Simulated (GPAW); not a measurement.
TaN:

```xyz
2
Lattice="0.0000 2.2113 2.2113 2.2113 0.0000 2.2113 2.2113 2.2113 0.0000" Properties=species:S:1:pos:R:3 pbc="T T T"
Ta    2.2113    2.2113    2.2113
N     0.0000    0.0000    0.0000
```

The cell comes from a database or a generator and needn't be the stable form of this composition.

```yaml
Program: GPAW 26.7.0
Task: relaxation of cell and atoms
Functional: PBEsol
Dispersion: D4
Potentials_or_basis: PAW data sets generated in the run's folder for this functional
Cutoff: 800 eV
Basis: pw
k_mesh: 10 × 10 × 10
Occupations: fermi-dirac, width 0.05 eV
Spin: no spin polarisation
```

At the start: pressure -13.9 GPa; volume 10.81 Å³/atom.

How do energy, volume and symmetry change on relaxing?

Over 4 steps the energy falls by 18.1 meV/atom and the volume is 10.37 Å³/atom (-4.1 %); space group Fm-3m (No. 225, to 0.05 Å).

The path:
```csv
step,energy change (eV),largest force (eV/Å),pressure (GPa),volume (Å³)
1,0.0000,0.0000,-13.87,21.63
2,-0.0272,0.0000,-7.50,21.20
3,-0.0361,0.0000,0.41,20.72
4,-0.0362,0.0000,-0.01,20.75
```

Final structure:
```xyz
2
Lattice="0.0000 2.1809 2.1809 2.1809 0.0000 2.1809 2.1809 2.1809 0.0000" Properties=species:S:1:pos:R:3 pbc="T T T"
Ta    2.1809    2.1809    2.1809
N     0.0000    0.0000    0.0000
```

Caveat: the real-space grid changes only in steps as the cell moves; pairwise dispersion overbinds metals, which lowers pressure and volume.

The PBEsol+D4 cell relaxation behind this (2 atoms in its input) took 3 min (wall time) on one thread of Arm Neoverse V1. The host was shared, so the time is rough.
